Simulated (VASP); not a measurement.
The system is Li2FeS2.

```xyz
5
Lattice="3.8056 0.0000 0.0000 -1.9028 3.2957 0.0000 0.0000 0.0000 6.0849" Properties=species:S:1:pos:R:3 pbc="T T T"
Fe    0.0000    0.0000    0.0000
S     1.9028    1.0986    1.3635
S     0.0000    2.1972    4.7215
Li    1.9028    1.0986    3.8994
Li    0.0000    2.1972    2.1855
```

The cell comes from a database or a generator and needn't be the stable form of this composition.

```yaml
Program: VASP 6.6.1
Task: relaxation of cell and atoms
Functional: revPBE
Potentials_or_basis: VASP PAW PBE potentials, release 64 (Fe, S, Li_sv)
Cutoff: 600 eV
k_mesh: 6 × 6 × 4
Occupations: fermi-dirac, width 0.05 eV
Spin: collinear spin, ferromagnetic start
Starting_moments: "[3.0, 0.0, 0.0, 0.0, 0.0] μB"
```

At the start: pressure 1.8 GPa; volume 15.26 Å³/atom.

Where does the relaxation end?

Over 6 steps the energy falls by 2.6 meV/atom and the volume is 15.71 Å³/atom (+2.9 %); space group P-3m1 (No. 164, to 0.05 Å); moment 4.00 μB per cell.

Step by step:
```tsv
step	energy change (eV)	largest force (eV/Å)	pressure (GPa)	volume (Å³)
1	0.0000	0.0677	1.79	76.32
2	-0.0123	0.0057	0.26	78.22
3	-0.0125	0.0093	-0.01	78.57
4	-0.0125	0.0068	0.05	78.52
5	-0.0127	0.0051	0.03	78.53
6	-0.0128	0.0045	0.04	78.56
```

Final structure:
```
Fe S Li
1.0
     3.83602    0.00000    0.00000
    -1.91801    3.32209    0.00000
     0.00000    0.00000    6.16481
Fe S Li
1 2 2
Cartesian
  0.0000 0.0000 0.0000
  1.9180 1.1074 1.3839
  0.0000 2.2147 4.7809
  1.9180 1.1074 3.9486
  0.0000 2.2147 2.2162
```

Caveat: the cutoff is under 1.25 times the usual one of these potentials, so pressure, stress and relaxed cells hold a basis-set (Pulay) error; the PAW data sets were made with another functional, which shifts forces and pressure a little; a cell with one magnetic atom can't hold antiferromagnetic order, which such compounds often take.

Cost: the revPBE cell relaxation behind this (5 atoms in its input) needed 8.2 min of wall time on one MPI rank of Intel Xeon Platinum 8488C (Sapphire Rapids). The command was `mpirun -np 1 vasp_std > vasp.out`. The host was shared with other jobs, which can slow a run.
